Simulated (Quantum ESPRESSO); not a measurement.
A calculation with Quantum ESPRESSO 7.5 of TbC2 (native input, structure typed inline):

File pw.in:

```
&CONTROL
  calculation = 'scf'
  prefix = 'pwscf'
  outdir = './tmp'
  pseudo_dir = './pseudo'
  tprnfor = .true.
  tstress = .true.
  disk_io = 'low'
/
&SYSTEM
  ibrav = 0
  celldm(1) = 8
  nat = 3
  ntyp = 2
  ecutwfc = 55
  ecutrho = 440
  nbnd = 24
  input_dft = 'pbesol'
  occupations = 'smearing'
  smearing = 'fd'
  degauss = 0.00367493
  nspin = 2
  starting_magnetization(1) = 0.3158
  starting_magnetization(2) = 0
/
&ELECTRONS
  conv_thr = 6d-10
  electron_maxstep = 120
  mixing_beta = 0.3
/
ATOMIC_SPECIES
Tb   158.9254 Tb.paw.z_19.atompaw.wentzcovitch.v1.2.upf
C     12.0110 C.pbe-n-kjpaw_psl.1.0.0.UPF
CELL_PARAMETERS alat
 -0.4344007928983   0.4344007928983   0.7329775205892
  0.4344007928983  -0.4344007928983   0.7329775205892
  0.4344007928983   0.4344007928983  -0.7329775205892
ATOMIC_POSITIONS crystal
Tb     0.0000000000    0.0000000000    0.0000000000
C      0.6040000000    0.6040000000    0.0000000000
C      0.3960000000    0.3960000000    0.0000000000
K_POINTS automatic
10 10 10 0 0 0
```

pp_density.in

```
&INPUTPP
  prefix = 'pwscf'
  outdir = './tmp'
  filplot = 'density.dat'
  plot_num = 0
/
&PLOT
  nfile = 1
  filepp(1) = 'density.dat'
  iflag = 3
  output_format = 6
  fileout = 'density.cube'
/
```

File pp_potential.in:

```
&INPUTPP
  prefix = 'pwscf'
  outdir = './tmp'
  filplot = 'potential.dat'
  plot_num = 11
/
&PLOT
  nfile = 1
  filepp(1) = 'potential.dat'
  iflag = 3
  output_format = 6
  fileout = 'potential.cube'
/
```

The input pp_spin.in:

```
&INPUTPP
  prefix = 'pwscf'
  outdir = './tmp'
  filplot = 'spin.dat'
  plot_num = 6
/
&PLOT
  nfile = 1
  filepp(1) = 'spin.dat'
  iflag = 3
  output_format = 6
  fileout = 'spin.cube'
/
```

Potentials or basis: SSSP 1.3 efficiency PBE.

Command:

```console
$ OMP_NUM_THREADS=1 mpirun -n 2 pw.x -nk 2 -in pw.in > pw.out
$ OMP_NUM_THREADS=1 mpirun -n 1 pp.x -in pp_density.in > pp_density.out
$ OMP_NUM_THREADS=1 mpirun -n 1 pp.x -in pp_potential.in > pp_potential.out
$ OMP_NUM_THREADS=1 mpirun -n 1 pp.x -in pp_spin.in > pp_spin.out
```

Task: Write the same calculation in another form: ASE script, structure from a POSCAR.

Result: As run:

The input run.py:

```python
import numpy as np
from ase.calculators.espresso import Espresso, EspressoProfile
from ase.io import read

atoms = read('POSCAR')
atoms.set_initial_magnetic_moments([6.0, 0.0, 0.0])

input_data = {
    'control': {'calculation': 'scf', 'prefix': 'pwscf', 'outdir': './tmp', 'tprnfor': True, 'tstress': True, 'disk_io': 'nowf'},
    'system': {'ecutwfc': 55.0, 'ecutrho': 440.0, 'nbnd': 24, 'input_dft': 'pbesol', 'occupations': 'smearing', 'smearing': 'fd', 'degauss': 0.00367493, 'nspin': 2},
    'electrons': {'conv_thr': 6e-10, 'electron_maxstep': 120, 'mixing_beta': 0.3},
}
pseudopotentials = {'C': 'C.pbe-n-kjpaw_psl.1.0.0.UPF', 'Tb': 'Tb.paw.z_19.atompaw.wentzcovitch.v1.2.upf'}
profile = EspressoProfile(command='mpirun -n 2 pw.x -nk 2', pseudo_dir='pseudo')
dft = Espresso(profile=profile, input_data=input_data, pseudopotentials=pseudopotentials, kpts=(10, 10, 10), koffset=(0, 0, 0))
atoms.calc = dft

print(f'energy {atoms.get_potential_energy():.8f} eV')
print('forces (eV/A)')
print(np.round(atoms.get_forces(), 6))
print('stress (eV/A^3, Voigt)')
print(np.round(atoms.get_stress(), 8))
print(f'Fermi level {dft.get_fermi_level():.4f} eV')
```

POSCAR

```
TbC2
1.0
   -1.8390000000      1.8390000000      3.1030000000
    1.8390000000     -1.8390000000      3.1030000000
    1.8390000000      1.8390000000     -3.1030000000
Tb C
1 2
Direct
    0.0000000000      0.0000000000      0.0000000000
    0.6040000000      0.6040000000      0.0000000000
    0.3960000000      0.3960000000      0.0000000000
```

Potentials or basis: SSSP 1.3 efficiency PBE.

Launch:

```bash
$ OMP_NUM_THREADS=1 python run.py
```

Both were run:

|  | native input, structure typed inline | ASE script, structure from a POSCAR |
| --- | --- | --- |
| Pressure | -3.5 GPa | -3.5 GPa |
| Largest force | 0.815 eV/Å | 0.815 eV/Å |
| Band gap on the k mesh | none (metal or under the smearing width) | none (metal or under the smearing width) |
| Net moment | 5.72 μB per cell | 5.72 μB per cell |
| Absolute moment | 5.97 μB per cell | 5.97 μB per cell |
| Site moments | Tb +5.79; C -0.01 μB | Tb +5.79; C -0.01 μB |
| Valence electrons inside the program's atomic spheres | Tb 15.43; C 1.29 | Tb 15.43; C 1.29 |

Keys that steer only the numerical path or the files written may differ.

Caveat: the potentials were made for another functional, which shifts forces and pressure; the magnetic or orbital state may not be the lowest; spin-orbit coupling is left out, which moves the levels of the heavy elements; without U or exact exchange the f levels are misplaced, which can close gaps and shift moments and volumes.

Time and hardware: two timed runs behind this (PBEsol single point; inputs of 3 atoms) needed 3.1 min of wall time each, on 2 MPI ranks of Arm Neoverse V2. The hosts were shared with other jobs.
